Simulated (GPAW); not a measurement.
Runs of GPAW 26.7.0 on Mo. It takes space group Im-3m (No. 229, cubic). The conventional cell has a = 3.168 Å, b = 3.168 Å, c = 3.168 Å, α = 90.00°, β = 90.00°, γ = 90.00°. Mo (site symmetry m-3m) is surrounded by 8 Mo at 2.74 Å. 

```tsv
task	level	potentials or basis	spin	cell	k mesh	smearing	eigensolver	optimizer	fmax	max steps	convergence	gap on the mesh (eV)	pressure (GPa)	V0 of scaled cells (Å³/atom)	relaxed volume (Å³/atom)	B0 (GPa)
relaxation of cell and atoms	BLYP	PAW data sets generated in the run's folder for this functional, pw	off	relaxed	12 × 12 × 12	fermi-dirac 0.05 eV	davidson	BFGS	0.02 eV/Å	60	density=1e-05 forces=0.0001	none	0.0	-	(a)	-
equation of state	BLYP+D3(BJ)	PAW data sets generated in the run's folder for this functional, pw	off	as given	9 × 9 × 9	fermi-dirac 0.05 eV	davidson	-	-	-	-	-	-	15.23	-	(b)
single point	PBE	GPAW PAW data sets (gpaw-data 1.2.1), pw	off	as given	12 × 12 × 12	gaussian 0.024 eV	-	-	-	-	-	none	-2.3	-	-	-
relaxation of cell and atoms	revPBE+D4	the program's PAW data sets (release 1.2.1) made for this functional, pw	off	relaxed	12 × 12 × 12	fermi-dirac 0.05 eV	-	BFGS	0.02 eV/Å	60	density=1e-05 forces=0.0001	none	0.0	-	15.35	-
single point	PBE	GPAW PAW data sets (gpaw-data 1.2.1), pw	off	as given	12 × 12 × 12	gaussian 0.018 eV	-	-	-	-	-	none	-2.3	-	-	-
band structure	revPBE	the program's PAW data sets (release 1.2.1) made for this functional, pw	off	as given	12 × 12 × 12	fermi-dirac 0.05 eV	-	-	-	-	-	-	0.5	-	-	-
equation of state	LDA	JTH PAW 2.0, LDA, pw	off	as given	9 × 9 × 9	fermi-dirac 0.05 eV	-	-	-	-	-	-	-	15.07	-	297
equation of state	PBE	PAW data sets generated in the run's folder for this functional, pw	off	as given	9 × 9 × 9	fermi-dirac 0.05 eV	-	-	-	-	-	-	-	15.75	-	260
single point	PBEsol	PAW data sets generated in the run's folder for this functional, pw	off	as given	12 × 12 × 12	fermi-dirac 0.05 eV	-	-	-	-	-	none	-10.0	-	-	-
single point	PBE	GPAW PAW data sets (gpaw-data 1.2.1), pw	off	as given	12 × 12 × 12	gaussian 0.021 eV	-	-	-	-	-	none	-2.3	-	-	-
relaxation of cell and atoms	PBE	GPAW PAW data sets (gpaw-data 1.2.1), pw	off	relaxed	12 × 12 × 12	fermi-dirac 0.05 eV	-	BFGS	0.02 eV/Å	60	density=1e-05 forces=0.0001	none	0.2	-	15.74	-
```

Alike in all rows: cutoff (eV) 600.

Problem. Fill in the values left out.

Solution. (a) 16.34; (b) 275.

Caveats: the real-space grid changes only in steps as the cell moves (some runs); pairwise dispersion overbinds metals, which lowers pressure and volume (some runs); the program truncates these outside data sets (some runs).

A k mesh can miss the band edges, and the runs leave out spin-orbit coupling on Mo.

A gap of «none» marks a metal or a gap under the smearing width.

Not every run made on this cell is shown here.

Timing: 11 timed runs behind this needed 7.6 to 26 s of wall time each (median 15 s), on one thread of various AMD EPYC, Arm Neoverse and Intel Xeon processors. Of these: PBE single point (3 runs), 7.6 to 8 s each; PBEsol single point, 13 s; BLYP+D3(BJ) equation of state, 15 s; BLYP cell relaxation, 21 s; PBE equation of state, 22 s; LDA equation of state, 26 s. Each time covers all that its run computed. The hosts were shared, so the times are rough.
